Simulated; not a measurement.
Crystal: SiO2.

```
Si O
1.0
     5.06907    0.00000    0.00000
    -2.53454    4.38995    0.00000
     0.00000    0.00000    8.55849
Si O
4 8
Direct
  0.33333 0.66667 0.43713
  0.33333 0.66667 0.06287
  0.66667 0.33333 0.56287
  0.66667 0.33333 0.93713
  0.42126 0.00000 0.00000
  0.33333 0.66667 0.25000
  0.66667 0.33333 0.75000
  0.00000 0.57874 0.50000
  0.57874 0.57874 0.00000
  0.57874 0.00000 0.50000
  0.42126 0.42126 0.50000
  0.00000 0.42126 0.00000
```

The cell comes from a database or a generator and needn't be the stable form of this composition.

Program: an electronic-structure code. Alike in all runs: task band structure; potentials or basis all-electron LAPW, scalar-relativistic; no spin polarisation; cell as given; k mesh 6 × 6 × 3; cutoff (eV) 518; smearing fermi-dirac 0.05 eV; basis error allowed 0.002 eV/atom.

Order these runs on this cell by their band gap on the k mesh, lowest first.
A. level r2SCAN
B. level LDA
C. level PBEsol

B (5.41 eV), C (5.63 eV), A (6.21 eV).

A k mesh can miss the band edges.

Not every run made on this cell is shown here.

Wall times with 12 atoms in the input: PBEsol band structure, 32 s; r2SCAN band structure, 33 s; LDA band structure, 34 s. They ran on 8 threads of AMD EPYC 9R45 (Zen 5). The times give a sense of scale, and aren't a controlled comparison. The hosts were shared with other jobs. The program was a development build.
